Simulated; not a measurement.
## Mg2Ge: the effect of functional

The system is Mg2Ge.

```xyz
3
Lattice="0.0000 3.1239 3.1239 3.1239 0.0000 3.1239 3.1239 3.1239 0.0000" Properties=species:S:1:pos:R:3 pbc="T T T"
Ge    0.0000    0.0000    0.0000
Mg    4.6859    4.6859    4.6859
Mg    1.5620    1.5620    1.5620
```

The cell isn't the ideal one: volume scaled by 0.94.

Alike in all runs:

| Property | Result |
| --- | --- |
| Program | unnamed code |
| Task | single point |
| Potentials or basis | built-in PAW |
| k mesh | 7 × 7 × 7 |
| Occupations | fermi-dirac, width 0.05 eV |
| Spin | no spin polarisation |

| functional | cutoff | gap on the mesh (eV) | pressure (GPa) |
| --- | --- | --- | --- |
| r2SCAN | 500 eV (not typed: the program's choice for these potentials) | ? | ? |
| LDA | 420 eV (not typed: the program's choice for these potentials) | 0.22 | 1.0 |
| PBEsol | 420 eV (not typed: the program's choice for these potentials) | 0.17 | 3.2 |

**Question.** What does the run with functional r2SCAN give?

**Answer.** gap on the mesh 0.54 eV; pressure 3.5 GPa.

Caveats: odd divisions of the mesh miss points on the zone boundary, where band edges often lie, so the gap on the mesh can be too wide; the PAW data sets come from PBE, with cores solved anew for the run's functional, which leaves a small shift of forces and pressure.

A k mesh can miss the band edges.

Wall-clock times with 3 atoms in the input: LDA single point, 1.4 s; PBEsol single point, 1.7 s; r2SCAN single point, 4.2 s. They ran on 2 threads of Arm Neoverse N1. Launch command: `dft run input.yaml --threads 2 --pin off --max-ram 5632MiB --backend cpu --events-out ev --progress --plain --runs-dir out`. Each time covers all that its run computed. The hosts were shared, so the times are rough. The program was a development build.
